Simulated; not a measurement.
All numbers below come from an electronic-structure code, DFT PBE, scalar-relativistic, plane waves, PAW. All cells share a 420 eV cutoff and Γ-centred k meshes spaced at most about 0.3 Å⁻¹ (about 0.25 or finer for metals, 2π included). No spin polarisation.

Each guess is relaxed in cell and atoms at zero pressure, on a coarse mesh first where it starts far from rest and then on a converged one. The steps can't lower the symmetry of the start, but it can rise. Energies are static (0 K, no zero-point motion).

Two unrelaxed guesses for SnP₃:

A.

```yaml
crystal:
  lattice:
    - [-2.56232, 2.56232, 4.08552]
    - [2.56232, -2.56232, 4.08552]
    - [2.56232, 2.56232, -4.08552]
  atoms:
    - { symbol: Sn, position: [0.00000, 0.00000, 0.00000] }
    - { symbol: P, position: [0.74583, 0.74583, 0.00000] }
    - { symbol: P, position: [0.25417, 0.25417, 0.00000] }
    - { symbol: P, position: [0.50000, 0.50000, 0.00000] }
```

B.

```yaml
crystal:
  lattice:
    - [4.49814, 0.00000, 0.00000]
    - [0.00000, 4.49814, 0.00000]
    - [0.00000, 0.00000, 4.84688]
  atoms:
    - { symbol: Sn, position: [0.00000, 0.00000, 0.50000] }
    - { symbol: P, position: [0.00000, 0.50000, 0.50000] }
    - { symbol: P, position: [0.50000, 0.00000, 0.50000] }
    - { symbol: P, position: [0.50000, 0.50000, 0.00000] }
```

Task: Do they relax into the same structure? If not, which is lower?

Result: No. A ends lower, by 0.42 eV/atom. A: I4/mmm at 26.8 Å³/atom → I4/mmm at 18.6 Å³/atom; B: P4/mmm at 24.5 Å³/atom → P4/mmm at 19.2 Å³/atom. Counting P atoms around Sn (those within 1.25 times the shortest such distance or 1.15 times the sum of covalent radii, 1.27 where that leaves under three), the end of A has Sn 6 and the end of B has Sn 4. End of A. Conventional cell: a = 3.779 Å, c = 10.425 Å. Sn is surrounded by 6 P at 2.67–2.69 Å; P on a site of symmetry 4mm is surrounded by 1 P at 2.52 Å, 4 P at 2.68 Å and 1 Sn at 2.69 Å; P on a site of symmetry 4/mmm has 2 P at 2.52 Å and 4 Sn at 2.67 Å. End of B. Conventional cell: a = 5.365 Å, c = 2.666 Å. Around Sn lie 2 Sn at 2.67 Å and 4 P at 2.68 Å; P on a site of symmetry mmm has 2 P at 2.67 Å, 2 Sn at 2.68 Å and 4 P at 3.00 Å; P on a site of symmetry 4/mmm has 2 P at 2.67 Å and 8 P at 3.00 Å.

Ends held by symmetry can be saddle points. Neither end is the lowest form computed: that has space group R-3m (No. 166), is reached from a cell as deposited in COD and lies 238 meV/atom below the better end. Even the lowest of the cells shown lies +0.20 eV/atom against the elements. In I4/mmm, P4/mmm an odd number of electrons in the primitive cell allows no gap without spin; a larger cell or a magnetic state could open one. Some candidate types were left out of the draw beforehand, so a known form may be missing.
